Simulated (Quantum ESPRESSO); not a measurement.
# Al2O3 (C2/c) in Quantum ESPRESSO: notebook

One crystal, Al2O3, is run at these levels: LDA, PBE; tasks: band structure, single point, equation of state.

All numbers are computed with Quantum ESPRESSO 7.5; they aren't measurements. Logs are shortened: lines on timing, memory, paths and dates and some standing lists are left out, and cuts for length are marked.

### Step 1. Starting point

Symmetry: C2/c, No. 15, monoclinic system. Conventional cell: a = 8.867 Å, b = 5.740 Å, c = 5.146 Å, α = 90.00°, β = 115.17°, γ = 90.00°. Around Al (site symmetry 1) lie 5 O at 1.78 to 2.02 Å. O (site symmetry 1) is surrounded by 3 Al at 1.78 to 1.89 Å. O (site symmetry 2) is surrounded by 4 Al at 1.88 to 2.02 Å.

The cell comes from a database or a generator and needn't be the stable form of this composition.

### Step 2. Band structure, LDA

pw.in reads:

```
&CONTROL
  calculation = 'scf'
  prefix = 'pwscf'
  outdir = './tmp'
  pseudo_dir = './pseudo'
  tprnfor = .true.
  tstress = .true.
  disk_io = 'low'
/
&SYSTEM
  ibrav = 0
  celldm(1) = 8
  nat = 10
  ntyp = 2
  ecutwfc = 45
  ecutrho = 360
  nbnd = 33
  occupations = 'smearing'
  smearing = 'fd'
  degauss = 0.00367493
/
&ELECTRONS
  conv_thr = 2d-09
  electron_maxstep = 120
  mixing_beta = 0.5
/
ATOMIC_SPECIES
Al    26.9815 al_lda_v1.uspp.F.UPF
O     15.9990 o_lda_v1.2.uspp.F.UPF
CELL_PARAMETERS alat
  1.0472572073102  -0.6779147560991   0.0000000000000
  1.0472572073102   0.6779147560991   0.0000000000000
 -0.5169705907132   0.0000000000000   1.1002591549275
ATOMIC_POSITIONS crystal
Al     0.7420240000    0.9272510000    0.4189570000
Al     0.2579760000    0.0727490000    0.5810430000
Al     0.9272510000    0.7420240000    0.9189570000
Al     0.0727490000    0.2579760000    0.0810430000
O      0.3926860000    0.1806220000    0.3549530000
O      0.9573580000    0.0426420000    0.2500000000
O      0.8193780000    0.6073140000    0.1450470000
O      0.6073140000    0.8193780000    0.6450470000
O      0.0426420000    0.9573580000    0.7500000000
O      0.1806220000    0.3926860000    0.8549530000
K_POINTS automatic
6 6 6 0 0 0
```

pp_density.in reads:

```
&INPUTPP
  prefix = 'pwscf'
  outdir = './tmp'
  filplot = 'density.dat'
  plot_num = 0
/
&PLOT
  nfile = 1
  filepp(1) = 'density.dat'
  iflag = 3
  output_format = 6
  fileout = 'density.cube'
/
```

pp_potential.in reads:

```
&INPUTPP
  prefix = 'pwscf'
  outdir = './tmp'
  filplot = 'potential.dat'
  plot_num = 11
/
&PLOT
  nfile = 1
  filepp(1) = 'potential.dat'
  iflag = 3
  output_format = 6
  fileout = 'potential.cube'
/
```

bands.in reads:

```
&CONTROL
  calculation = 'bands'
  prefix = 'pwscf'
  outdir = './tmp'
  pseudo_dir = './pseudo'
  disk_io = 'low'
  verbosity = 'high'
/
&SYSTEM
  ibrav = 0
  celldm(1) = 8
  nat = 10
  ntyp = 2
  ecutwfc = 45
  ecutrho = 360
  nbnd = 33
  occupations = 'smearing'
  smearing = 'fd'
  degauss = 0.00367493
/
&ELECTRONS
  conv_thr = 1d-08
  electron_maxstep = 120
  mixing_beta = 0.5
  diago_full_acc = .true.
  startingwfc = 'random'
/
ATOMIC_SPECIES
Al    26.9815 al_lda_v1.uspp.F.UPF
O     15.9990 o_lda_v1.2.uspp.F.UPF
CELL_PARAMETERS alat
  1.0472572073102  -0.6779147560991   0.0000000000000
  1.0472572073102   0.6779147560991   0.0000000000000
 -0.5169705907132   0.0000000000000   1.1002591549275
ATOMIC_POSITIONS crystal
Al     0.7420240000    0.9272510000    0.4189570000
Al     0.2579760000    0.0727490000    0.5810430000
Al     0.9272510000    0.7420240000    0.9189570000
Al     0.0727490000    0.2579760000    0.0810430000
O      0.3926860000    0.1806220000    0.3549530000
O      0.9573580000    0.0426420000    0.2500000000
O      0.8193780000    0.6073140000    0.1450470000
O      0.6073140000    0.8193780000    0.6450470000
O      0.0426420000    0.9573580000    0.7500000000
O      0.1806220000    0.3926860000    0.8549530000
K_POINTS crystal
60
 0.0000000000  0.0000000000  0.0000000000 1
-0.1088670745 -0.1088670745 -0.0406636117 1
-0.2177341490 -0.2177341490 -0.0813272233 1
-0.3266012236 -0.3266012236 -0.1219908350 1
-0.4354682981 -0.4354682981 -0.1626544466 1
-0.5443353726 -0.5443353726 -0.2033180583 1
-0.6532024471 -0.6532024471 -0.2439816699 1
-0.7620695216 -0.7620695216 -0.2846452816 1
-0.5803917338 -0.5803917338 -0.4547467112 1
-0.3987139460 -0.3987139460 -0.6248481408 1
-0.5000000000 -0.5000000000 -0.5000000000 1
-0.5284149221 -0.4715850779 -0.5000000000 1
-0.4715850779  0.4715850779  0.5000000000 1
-0.3772680624  0.3772680624  0.5000000000 1
-0.2829510468  0.2829510468  0.5000000000 1
-0.1886340312  0.1886340312  0.5000000000 1
-0.0943170156  0.0943170156  0.5000000000 1
 0.0000000000  0.0000000000  0.5000000000 1
-0.1406781372 -0.1406781372  0.5694446972 1
-0.2813562743 -0.2813562743  0.6388893944 1
-0.4220344115 -0.4220344115  0.7083340917 1
-0.5627125487 -0.5627125487  0.7777787889 1
-0.7033906858 -0.7033906858  0.8472234861 1
-0.8440688230 -0.8440688230  0.9166681833 1
-0.9847469602 -0.9847469602  0.9861128805 1
-1.1254250973 -1.1254250973  1.0555575777 1
-1.0671874259 -1.0671874259  0.8965898625 1
-1.0089497544 -1.0089497544  0.7376221473 1
-0.9507120829 -0.9507120829  0.5786544321 1
-0.8924744114 -0.8924744114  0.4196867169 1
-0.8342367399 -0.8342367399  0.2607190017 1
-0.7759990685 -0.7759990685  0.1017512865 1
-0.7177613970 -0.7177613970 -0.0572164287 1
-0.6595237255 -0.6595237255 -0.2161841439 1
-0.6012860540 -0.6012860540 -0.3751518592 1
 0.1254250973  1.1254250973 -1.0555575777 1
-0.0562526905  0.9437473095 -0.8854561481 1
-0.2379304784  0.7620695216 -0.7153547184 1
-0.3034478588  0.6965521412 -0.5365160388 1
-0.3689652392  0.6310347608 -0.3576773592 1
-0.4344826196  0.5655173804 -0.1788386796 1
-0.5000000000  0.5000000000  0.0000000000 1
-0.4166666667  0.4166666667  0.0000000000 1
-0.3333333333  0.3333333333  0.0000000000 1
-0.2500000000  0.2500000000  0.0000000000 1
-0.1666666667  0.1666666667  0.0000000000 1
-0.0833333333  0.0833333333  0.0000000000 1
 0.0000000000  0.0000000000  0.0000000000 1
-0.0714285714  0.0000000000 -0.0714285714 1
-0.1428571429  0.0000000000 -0.1428571429 1
-0.2142857143  0.0000000000 -0.2142857143 1
-0.2857142857  0.0000000000 -0.2857142857 1
-0.3571428571  0.0000000000 -0.3571428571 1
-0.4285714286  0.0000000000 -0.4285714286 1
-0.5000000000  0.0000000000 -0.5000000000 1
-0.5000000000  0.0000000000  0.0000000000 1
-0.3750000000  0.0000000000  0.0000000000 1
-0.2500000000  0.0000000000  0.0000000000 1
-0.1250000000  0.0000000000  0.0000000000 1
 0.0000000000  0.0000000000  0.0000000000 1
```

Potentials or basis: GBRV 1.5 LDA.

The run is started by

```bash
$ OMP_NUM_THREADS=1 mpirun -n 2 pw.x -nk 2 -in pw.in > pw.out
$ OMP_NUM_THREADS=1 mpirun -n 1 pp.x -in pp_density.in > pp_density.out
$ OMP_NUM_THREADS=1 mpirun -n 1 pp.x -in pp_potential.in > pp_potential.out
$ OMP_NUM_THREADS=1 mpirun -n 2 pw.x -nk 2 -in bands.in > bands.out
```

pw.out:

```text
This program is part of the open-source Quantum ESPRESSO suite
     for quantum simulation of materials; please cite
[... 6 lines left out ...]
     using ibrav=0 with symmetry is DISCOURAGED, use correct ibrav instead

     K-points division:     npool     =       2
     Subspace diagonalization in iterative solution of the eigenvalue problem:
     a serial algorithm will be used

     G-vector sticks info
     --------------------
     sticks:   dense  smooth     PW     G-vecs:    dense   smooth      PW
     Sum        2607    1305    395                92283    32641    5383

     Using Slab Decomposition

     bravais-lattice index     =            0
     lattice parameter (alat)  =       8.0000  a.u.
     unit-cell volume          =     799.8773 (a.u.)^3
     number of atoms/cell      =           10
     number of atomic types    =            2
     number of electrons       =        48.00
     number of Kohn-Sham states=           33
     kinetic-energy cutoff     =      45.0000  Ry
     charge density cutoff     =     360.0000  Ry
     scf convergence threshold =      2.0E-09
     mixing beta               =       0.5000
     number of iterations used =            8  plain     mixing
     Exchange-correlation= SLA  PZ   NOGX NOGC
                           (   1   1   0   0   0   0   0)

     celldm(1)=   8.000000  celldm(2)=   0.000000  celldm(3)=   0.000000
     celldm(4)=   0.000000  celldm(5)=   0.000000  celldm(6)=   0.000000

     crystal axes: (cart. coord. in units of alat)
               a(1) = (   1.047257  -0.677915   0.000000 )
               a(2) = (   1.047257   0.677915   0.000000 )
               a(3) = (  -0.516971   0.000000   1.100259 )

     reciprocal axes: (cart. coord. in units 2 pi/alat)
               b(1) = (  0.477438 -0.737556  0.224330 )
               b(2) = (  0.477438  0.737556  0.224330 )
               b(3) = ( -0.000000  0.000000  0.908877 )

     PseudoPot. # 1 for Al read from file:
     al_lda_v1.uspp.F.UPF
     Pseudo is Ultrasoft + core correction, Zval =  3.0
     Generated by new atomic code, or converted to UPF format
     Using radial grid of  893 points,  3 beta functions with:
                l(1) =   0
                l(2) =   1
                l(3) =   2
     Q(r) pseudized with  8 coefficients,  rinner =    0.900   0.900   0.900
                                                       0.900   0.900

     PseudoPot. # 2 for O  read from file:
     o_lda_v1.2.uspp.F.UPF
     Pseudo is Ultrasoft + core correction, Zval =  6.0
     Generated by new atomic code, or converted to UPF format
     Using radial grid of  737 points,  5 beta functions with:
                l(1) =   0
                l(2) =   0
                l(3) =   1
                l(4) =   1
                l(5) =   2
     Q(r) pseudized with  8 coefficients,  rinner =    0.900   0.900   0.900
                                                       0.900   0.900

     atomic species   valence    mass     pseudopotential
     Al                3.00    26.98150     Al( 1.00)
     O                 6.00    15.99900     O ( 1.00)

      4 Sym. Ops., with inversion, found ( 2 have fractional translation)

   Cartesian axes

     site n.     atom                  positions (alat units)
         1        Al     tau(   1) = (   1.5315718   0.1255681   0.4609613  )
         2        Al     tau(   2) = (   0.0459720  -0.1255681   0.6392979  )
         3        Al     tau(   3) = (   1.2730865  -0.1255681   1.0110909  )
         4        Al     tau(   4) = (   0.3044573   0.1255681   0.0891683  )
         5        O      tau(   5) = (   0.4169007  -0.1437613   0.3905403  )
         6        O      tau(   6) = (   0.9180146  -0.6200995   0.2750648  )
         7        O      tau(   7) = (   1.4191284  -0.1437613   0.1595893  )
         8        O      tau(   8) = (   1.1606432   0.1437613   0.7097189  )
         9        O      tau(   9) = (   0.6595293   0.6200995   0.8251944  )
        10        O      tau(  10) = (   0.1584154   0.1437613   0.9406699  )

     number of k points=    68  Fermi-Dirac smearing, width (Ry)=  0.0037
                       cart. coord. in units 2pi/alat
        k(    1) = (   0.0000000   0.0000000   0.0000000), wk =   0.0092593
        k(    2) = (   0.0000000   0.0000000   0.1514795), wk =   0.0185185
        k(    3) = (   0.0000000   0.0000000   0.3029589), wk =   0.0185185
        k(    4) = (   0.0000000   0.0000000  -0.4544384), wk =   0.0092593
        k(    5) = (   0.0795729   0.1229260   0.0373883), wk =   0.0370370
        k(    6) = (   0.0795729   0.1229260   0.1888678), wk =   0.0370370
[... 60 lines left out ...]
        k(   67) = (  -0.4774376   0.0000000   0.0786289), wk =   0.0185185
        k(   68) = (  -0.4774376   0.0000000  -0.6787685), wk =   0.0092593

     Dense  grid:    92283 G-vectors     FFT dimensions: (  64,  64,  60)

     Smooth grid:    32641 G-vectors     FFT dimensions: (  45,  45,  48)

     Initial potential from superposition of free atoms

     starting charge      47.9912, renormalised to      48.0000
     Starting wfcs are   40 randomized atomic wfcs

     Self-consistent Calculation

     iteration #  1     ecut=    45.00 Ry     beta= 0.50
     Davidson diagonalization with overlap
     ethr =  1.00E-02,  avg # of iterations =  3.4

     total energy              =    -220.82846911 Ry
     estimated scf accuracy    <       2.52794508 Ry

     iteration #  2     ecut=    45.00 Ry     beta= 0.50
     Davidson diagonalization with overlap
     ethr =  5.27E-03,  avg # of iterations =  2.0
[... 50 lines left out ...]
     total energy              =    -221.60836490 Ry
     estimated scf accuracy    <          6.1E-09 Ry

     iteration # 10     ecut=    45.00 Ry     beta= 0.50
     Davidson diagonalization with overlap
     ethr =  1.27E-11,  avg # of iterations =  2.0

     End of self-consistent calculation

          k = 0.0000 0.0000 0.0000 (  4103 PWs)   bands (ev):

   -15.0534 -13.4628 -13.2947 -13.2035 -12.8593 -12.4004  -3.1947  -2.9758
    -1.7493  -1.3822  -0.8869  -0.5655   0.1377   0.4566   0.5282   1.3652
     1.6173   1.8763   2.2348   2.2605   2.5911   2.6031   3.1034   3.2108
     7.6349  11.2881  12.2489  12.3275  12.5323  12.8551  12.9299  13.3687
    14.3291

          k = 0.0000 0.0000 0.1515 (  4084 PWs)   bands (ev):
[... 497 lines left out ...]
   -14.2008 -14.2008 -13.4178 -13.4178 -12.6735 -12.6735  -1.9336  -1.9336
    -1.5960  -1.5960  -0.6361  -0.6361   0.0922   0.0922   0.6639   0.6639
     1.4668   1.4668   1.7442   1.7442   2.4604   2.4604   2.7651   2.7651
    10.8985  10.8985  11.5927  11.5927  12.8446  12.8446  13.7659  13.7659
    14.1989

          k =-0.4774 0.0000-0.2243 (  4090 PWs)   bands (ev):

   -14.4997 -14.1181 -13.5665 -12.8505 -12.7343 -12.7137  -2.6311  -2.1765
    -1.6778  -1.0272  -0.9740  -0.5232  -0.2171   0.4777   0.6275   0.8301
     1.3641   1.7494   1.7569   1.9815   2.2029   2.7223   2.9022   2.9441
    10.4075  10.4934  11.6251  12.5273  12.6562  12.7339  12.7437  13.8120
    13.8337

          k =-0.4774 0.0000-0.0729 (  4094 PWs)   bands (ev):

   -14.4797 -14.0094 -13.6735 -12.9216 -12.7180 -12.7099  -2.5576  -2.0111
    -1.6755  -1.2639  -1.0075  -0.4065  -0.0744   0.5780   0.6923   0.8544
     1.3622   1.4693   1.7774   1.9390   2.2634   2.5023   2.8505   2.9148
    10.2331  11.0435  11.6816  12.0737  12.5395  12.8081  13.2166  13.7957
    14.0116

          k =-0.4774 0.0000 0.0786 (  4060 PWs)   bands (ev):

   -14.3813 -13.9196 -13.7458 -13.1226 -12.7015 -12.6999  -2.3745  -1.7352
    -1.5783  -1.5212  -1.1600   0.0182   0.0377   0.4666   0.7048   1.0453
     1.3023   1.3774   1.4111   1.8708   2.2600   2.3753   2.7127   2.7670
    10.3491  11.2230  11.7560  11.9810  12.6587  13.1545  13.3196  14.0748
    14.1892

          k =-0.4774 0.0000-0.6788 (  4046 PWs)   bands (ev):

   -14.1831 -14.1831 -13.4213 -13.4213 -12.6957 -12.6957  -2.0957  -2.0957
    -1.4600  -1.4600  -0.6379  -0.6379   0.3835   0.3835   0.9365   0.9365
     1.3328   1.3328   1.4500   1.4500   2.4329   2.4329   2.5958   2.5958
    10.6839  10.6839  12.0194  12.0194  13.0934  13.0934  13.6862  13.6863
    14.3912

     the Fermi energy is     5.7259 ev

!    total energy              =    -221.60836490 Ry
     estimated scf accuracy    <          1.8E-10 Ry
     smearing contrib. (-TS)   =       0.00000000 Ry
     internal energy E=F+TS    =    -221.60836490 Ry

     The total energy is F=E-TS. E is the sum of the following terms:
     one-electron contribution =     -96.60241769 Ry
     hartree contribution      =      75.79175097 Ry
     xc contribution           =     -61.10002476 Ry
     ewald contribution        =    -139.69767342 Ry

     convergence has been achieved in  10 iterations

     Forces acting on atoms (cartesian axes, Ry/au):

     atom    1 type  1   force =    -0.00064889   -0.00231554    0.00101144
     atom    2 type  1   force =     0.00064889    0.00231554   -0.00101144
     atom    3 type  1   force =    -0.00064889    0.00231554    0.00101144
     atom    4 type  1   force =     0.00064889   -0.00231554   -0.00101144
     atom    5 type  2   force =    -0.01056692   -0.00460124   -0.00199206
     atom    6 type  2   force =     0.00000000   -0.00714952    0.00000000
     atom    7 type  2   force =     0.01056692   -0.00460124    0.00199206
     atom    8 type  2   force =     0.01056692    0.00460124    0.00199206
     atom    9 type  2   force =    -0.00000000    0.00714952   -0.00000000
     atom   10 type  2   force =    -0.01056692    0.00460124   -0.00199206

     Total force =     0.026013     Total SCF correction =     0.000012

     Computing stress (Cartesian axis) and pressure

          total   stress  (Ry/bohr**3)                   (kbar)     P=      -62.43
  -0.00044323   0.00000000   0.00005096          -65.20        0.00        7.50
  -0.00000000  -0.00040935   0.00000000           -0.00      -60.22        0.00
   0.00005096  -0.00000000  -0.00042068            7.50       -0.00      -61.88

=------------------------------------------------------------------------------=
   JOB DONE.
=------------------------------------------------------------------------------=
```

It took 3 min on 2 MPI ranks of Arm Neoverse V2, shared host; peak memory 0.54 GiB.

Results:

* Free energy: -3015.1354 eV
* Pressure: -6.2 GPa
* Largest force: 0.301 eV/Å
* Band gap on the k mesh: 4.42 eV, direct
* Band gap along the path: 4.41 eV, indirect (least direct gap 4.42 eV)

Forces on the atoms (eV/Å):
```
Al  -0.017 -0.060  0.026
Al   0.017  0.060 -0.026
Al  -0.017  0.060  0.026
Al   0.017 -0.060 -0.026
O   -0.272 -0.118 -0.051
O    0.000 -0.184  0.000
O    0.272 -0.118  0.051
O    0.272  0.118  0.051
O    0.000  0.184  0.000
O   -0.272  0.118 -0.051
```

Stress tensor (GPa, compression positive):
```
-6.52  0.00  0.75
 0.00 -6.02  0.00
 0.75  0.00 -6.19
```

Levels at the corners of the path, in eV from the valence-band top:
```
point  band 20  band 21  band 22  band 23  band 24  band 25  band 26  band 27  band 28  band 29
    Γ    -0.96    -0.63    -0.62    -0.12    -0.01     4.41     8.06     9.02     9.10     9.31
    Y    -1.10    -0.97    -0.80    -0.51    -0.09     5.59     8.19     8.83     9.03     9.61
    F    -1.39    -0.97    -0.91    -0.57    -0.38     6.64     8.07     8.80     8.86     9.70
    L    -1.77    -0.79    -0.79    -0.63    -0.63     7.46     7.46     8.79     8.79     9.87
    I    -1.76    -0.79    -0.79    -0.62    -0.62     7.47     7.47     8.79     8.79     9.85
   I1    -1.76    -0.79    -0.79    -0.62    -0.62     7.47     7.47     8.79     8.79     9.85
    Z    -1.31    -0.50    -0.50    -0.40    -0.40     6.87     6.87     8.05     8.05     9.73
    H    -0.94    -0.77    -0.58    -0.28     0.00     4.68     8.16     8.93     9.06     9.29
   F1    -1.39    -0.97    -0.91    -0.57    -0.38     6.64     8.07     8.80     8.86     9.70
   H1    -0.94    -0.77    -0.58    -0.28     0.00     4.68     8.16     8.93     9.06     9.29
   Y1    -1.10    -0.97    -0.80    -0.51    -0.09     5.59     8.19     8.83     9.03     9.61
    X    -1.24    -1.02    -0.50    -0.32    -0.28     7.18     7.27     8.40     9.30     9.43
    Γ    -0.96    -0.63    -0.62    -0.12    -0.01     4.41     8.06     9.02     9.10     9.31
    N    -1.07    -0.98    -0.55    -0.30    -0.26     7.22     7.73     8.12     8.90     8.92
    M    -1.16    -0.97    -0.73    -0.61    -0.35     6.42     7.40     8.45     8.46     9.14
    Γ    -0.96    -0.63    -0.62    -0.12    -0.01     4.41     8.06     9.02     9.10     9.31
```

Expect the measured gap to be larger: semilocal functionals such as LDA lack the derivative discontinuity.

(Part 1 of 3 ends here.)
